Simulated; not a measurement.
# NbRu: the effect of functional

Crystal: NbRu.

```
Ru Nb
1.0
     2.93876    0.00000    0.00000
     0.00000    2.93876    0.00000
     0.00000    0.00000    3.31100
Ru Nb
1 1
Cartesian
  1.4694 1.4694 1.6555
  0.0000 0.0000 0.0000
```

The cell isn't the ideal one: volume scaled by 0.94.

Alike in all runs:

* Program: an electronic-structure code
* Task: single point
* Potentials or basis: built-in PAW
* k mesh: 9 × 9 × 8
* Occupations: fermi-dirac, width 0.05 eV
* Spin: no spin polarisation

```tsv
functional	cutoff	pressure (GPa)
LDA	420 eV (not typed: the program's choice for these potentials)	18.2
PBEsol	420 eV (not typed: the program's choice for these potentials)	?
r2SCAN	500 eV (not typed: the program's choice for these potentials)	29.9
```

Problem. What does the run with functional PBEsol give?

Solution. Pressure 23.8 GPa.

Caveats: the PAW data sets come from PBE, with cores solved anew for the run's functional, which leaves a small shift of forces and pressure.

Wall-clock times with 2 atoms in the input: LDA single point, 1.5 s; PBEsol single point, 1.8 s; r2SCAN single point, 4.2 s. They ran on 2 threads of Intel Xeon at 2.7 GHz. This isn't a like-for-like benchmark. The hosts were shared with other jobs. The program was a development build.
